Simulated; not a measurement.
## What moves the gap on the k mesh of KF?

```xyz
2
Lattice="0.0000 2.6735 2.6735 2.6735 0.0000 2.6735 2.6735 2.6735 0.0000" Properties=species:S:1:pos:R:3 pbc="T T T"
K     0.0000    0.0000    0.0000
F     2.6735    2.6735    2.6735
```

Atoms are numbered in the order listed.

The cell is COD entry 9008652, as deposited and not checked against the literature; nothing was relaxed.

Theory: DFT, PBE, all-electron LAPW, scalar-relativistic.

Sampling and basis: a Γ-centred 9×9×9 k mesh, Fermi–Dirac smearing of 0.01 eV, basis error target 1 meV/atom, no spin polarisation.

Semilocal functionals give too small gaps.

In this reference run the gap on the k mesh is 6.17 eV. Each change below is made alone, on the same k mesh, with fractional coordinates held unless an atom is moved; x, y and z are the Cartesian axes.

Question: One change shifts the gap on the k mesh by +0.66 eV. Which?
A. no relativity
B. functional r2scan
C. functional lda
D. volume scaled by 0.9405
E. volume scaled by 0.97
F. functional pbesol

Answer: B. The others give: volume scaled by 0.9405, +0.33 eV; functional pbesol, -0.14 eV; functional lda, -0.38 eV; volume scaled by 0.97, +0.16 eV; no relativity, +0.07 eV.

Run times: 7 timed runs behind this (inputs of 2 atoms) took 5.1 to 9.8 s of wall time each (median 5.2 s), on one thread of Arm Neoverse V1 or Arm Neoverse V2. Launch command: `dft run input.yaml --threads 1 --pin off --max-ram 2048MiB --backend cpu --events-out ev --progress --plain --runs-dir out`. The hosts were shared, and the program was a development build.
